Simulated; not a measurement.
A calculation with the program of CdO (Monteponite) (ASE script, structure from a POSCAR):

Contents of run.py:

```python
import json

import ase.io
import numpy as np

import dft as az

atoms = ase.io.read("POSCAR", format="vasp")

calculation = (
    az.Crystal.from_ase(atoms)
    .calculation()
    .kpoints(8, 8, 7)
    .functional("blyp", dispersion="d4")
    .pseudopotentials(kind="paw", accuracy="stringent")
    .scf(extra_bands=6)
    .occupations(method="methfessel_paxton", width=0.1)
    .band_structure(path=(((0.0, 0.0, -0.5), (0.0, 0.0, 0.0), (0.5, 0.5, 0.5)), ((0.5, 0.5, 0.0), (0.0, 0.0,
        0.0), (0.0, -0.5, 0.0)), ((0.0, -0.5, -0.5), (0.0, 0.0, 0.0), (0.5, 0.0, 0.5)), ((0.5, 0.0, 0.0), (0.0, 0.0,
        0.0))), intervals=14)
    .density()
    .potential()
    .output_files(volumetric_format="npy")
    .electron_localization_function()
    .forces()
    .stress()
    .band_table(publish=True)
)
outcome = calculation.run(threads=2, events_out="events.jsonl")

report = outcome.report
for line in open("events.jsonl"):
    event = json.loads(line)
    if event["event"] == "scf_iter":
        d = event["data"]
        print(f"SCF {d['iter']:3d}  HF = {d['harris_foulkes_ev']:.6f} eV  dr2 = {d['dr2_ev']:.2e} eV")
    elif event["event"] in ("relax_step", "md_step"):
        d = event["data"]
        print(f"{event['event']} {d['step']:3d}  E = {d['lagrangian_ev']:.6f} eV")
np.set_printoptions(precision=5, suppress=True, linewidth=110)
print("converged:", report["converged"], "after", report["n_iterations"], "iterations")
print(f"free energy {report['free_energy_ev']:.6f} eV, Fermi level {report['fermi_energy_ev']:.4f} eV")
for key in ("band_edges_ev", "magnetization_mub", "site_moments_mub", "site_moments_nc_mub", "forces_ev_ang",
                "stress_gpa", "kpoints_frac", "eigenvalues_ev"):
    if report.get(key) is not None:
        print(key, np.array(report[key]), sep="\n")
```

Contents of POSCAR:

```
CdO
1.0
    0.0414730000      2.3853350000      2.4050050000
    2.2809450000      0.0692320000      2.3772470000
    2.3459090000      2.4225410000      0.0042680000
Cd O
1 1
Direct
    0.0000000000      0.0000000000      0.0000000000
    0.5000000000      0.5000000000      0.5000000000
```

Potentials or basis: SSSP precision PAW.

Run with:

```console
$ python run.py
```

The cell isn't the ideal one: cell strained at random at fixed volume.

Problem. Write the same calculation in another form: native input, structure typed inline.

Solution. As run:

The input input.yaml:

```yaml
crystal:
  lattice:
    - [0.041473, 2.385335, 2.405005]
    - [2.280945, 0.069232, 2.377247]
    - [2.345909, 2.422541, 0.004268]
  atoms:
    - { symbol: Cd, position: [0.0, 0.0, 0.0] }
    - { symbol: O, position: [0.5, 0.5, 0.5] }
hamiltonian:
  xc: blyp
  pseudopotentials: { kind: paw, accuracy: stringent }
  dispersion: d4
kpoints:
  mp_grid: { grid: [8, 8, 7] }
  band_path:
    path:
      - [[0.0, 0.0, -0.5], [0.0, 0.0, 0.0], [0.5, 0.5, 0.5]]
      - [[0.5, 0.5, 0.0], [0.0, 0.0, 0.0], [0.0, -0.5, 0.0]]
      - [[0.0, -0.5, -0.5], [0.0, 0.0, 0.0], [0.5, 0.0, 0.5]]
      - [[0.5, 0.0, 0.0], [0.0, 0.0, 0.0]]
    npoints: 14
scf:
  occupations: { method: methfessel_paxton, width: 0.1 }
  n_extra_bands: 6
output:
  forces: true
  stress: true
  eigenvalues: true
  fatbands: false
  write_density: true
  write_potential: true
  elf: true
  volumetric_format: npy
```

Potentials or basis: SSSP precision PAW.

The run is started by

```console
$ dft run input.yaml --threads 2 --pin off --max-ram 5120MiB --backend cpu --events-out ev --progress --plain --runs-dir out
```

Both were run:

|  | ASE script, structure from a POSCAR | native input, structure typed inline |
| --- | --- | --- |
| Pressure | 5.1 GPa | 5.1 GPa |
| Band gap on the k mesh | none (metal or under the smearing width) | none (metal or under the smearing width) |

Keys that steer only the numerical path or the files written may differ.

Caveat: the pressure holds a Pulay correction of +0.6 GPa for the finite cutoff; pairwise dispersion overbinds metals, which lowers pressure and volume.

Run times: of two timed runs behind this (BLYP+D4 band structure; inputs of 2 atoms), the shorter took 22 s of wall time and the longer 23 s, on 2 threads of Arm Neoverse V1. The hosts were shared, and the program was a development build.
